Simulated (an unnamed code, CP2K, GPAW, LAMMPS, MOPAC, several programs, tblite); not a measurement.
## Many methods on one cell: Cd2SeS (P3m1)

A 4-atom cell of Cd2SeS (P3m1) from a materials database, relaxed with r2SCAN in the unnamed code, was computed with several methods. It is trigonal, P3m1 (No. 156); a = 4.251 Å, c = 6.929 Å in the conventional setting, 27.11 Å³ an atom. Cd has 1 S at 2.55 Å and 3 Se at 2.63 Å; Cd has 3 S at 2.57 Å and 1 Se at 2.66 Å; Se has 4 Cd at 2.63–2.66 Å; S has 4 Cd at 2.55–2.57 Å. (Simulation; spin polarisation is off.)

```cif
data_structure
_symmetry_space_group_name_H-M 'P3m1'
_symmetry_Int_Tables_number 156
_cell_length_a 4.2506
_cell_length_b 4.2506
_cell_length_c 6.9293
_cell_angle_alpha 90.000
_cell_angle_beta 90.000
_cell_angle_gamma 120.000
_cell_volume 108.42
loop_
_atom_site_label
_atom_site_type_symbol
_atom_site_symmetry_multiplicity
_atom_site_Wyckoff_symbol
_atom_site_fract_x
_atom_site_fract_y
_atom_site_fract_z
_atom_site_occupancy
Cd1 Cd 1 a 0.00000 0.00000 0.48932 1
Cd2 Cd 1 b 0.33333 0.66667 0.01058 1
Se1 Se 1 b 0.33333 0.66667 0.62643 1
S1 S 1 a 0.00000 0.00000 0.12167 1
```

Gaps and times are for a single point on this cell; volume and bulk modulus come from each method's own relaxation or energy curve at fixed shape, which is too stiff where a cell has free coordinates or axes. Times are rough, from shared hosts (Arm Neoverse V1), and each method has its own mesh and cell size. A dagger marks a closed or tiny gap in a crystal that DFT finds insulating: a failure of the method or a wrong SCF state. A double dagger marks a value from a curve with shape and coordinates held. PM6 (MOPAC), PM7 (MOPAC), GFN1-xTB (tblite), GFN2-xTB (tblite) treat a cluster of cells at its zone centre, which samples few k points: where these miss a band edge, the gap comes out too large for that reason alone. Gaps from k meshes are read at a limited set of points (mesh, symmetry points, PBE's band edges), so each method's own least gap may be somewhat smaller. Force fields have no electrons; where one was fitted to this phase, its volume and modulus reflect the fit. xTB and the PM methods were fitted mostly to molecules, and can miss a solid's gap by electronvolts. Minimal bases can be far off for gaps. GLLB-SC's gap includes the derivative discontinuity. d marks a direct gap, i an indirect one (no mark: not told apart), a dash a value that wasn't computed or didn't pass its checks.

| method | kind | gap (eV) | own volume (Å³/atom) | bulk modulus (GPa) | atoms computed | processor time |
| --- | --- | --- | --- | --- | --- | --- |
| CdTeZnSeHgS0.sw (LAMMPS) | force field | – | 26.23 | 57‡ | 4 | – |
| GFN1-xTB (tblite) | tight binding | 0.00† | 28.55‡ | 40‡ | 72 | – |
| light PBE (260 eV and a coarse mesh) | light plane-wave | 0.76 d | – | – | 4 | 3.6 s |
| GFN2-xTB (tblite) | tight binding | 1.28 | 29.42‡ | 25‡ | 72 | – |
| PM7 (MOPAC) | semi-empirical | 5.13 | 28.71‡ | 106‡ | 72 | – |
| PM6 (MOPAC) | semi-empirical | 2.20 | – | – | 72 | – |
| PBE/SZV (CP2K) | small basis | 0.83 d | 28.14‡ | 58‡ | 4 | – |
| PBE/DZVP (CP2K) | small basis | 0.73 d | 28.35‡ | 48‡ | 4 | – |
| PBE | semilocal | 0.75 d | 27.85 | 49‡ | 4 | 29 s |
| PBE/single zeta (GPAW) | small basis | 0.77 d | – | – | 4 | – |
| GLLB-SC (GPAW) | model potential | 1.72 | – | – | 4 | – |
| r2SCAN | semilocal | 1.22 d | 27.11 | 56‡ | 4 | 73 s |

Against r2SCAN (1.22 eV) and with closed or daggered gaps left aside, the nearest gap at the points sampled is that of GFN2-xTB (tblite) (+0.06 eV) and the farthest that of PM7 (MOPAC) (+3.91 eV). r2SCAN is only a yardstick of convenience: semilocal gaps usually lie below measured ones, which GLLB-SC and hybrids aim to mend.

Volumes against r2SCAN's: CdTeZnSeHgS0.sw (LAMMPS) -3.2 %, PBE +2.7 %.

Spin-orbit coupling is left out.
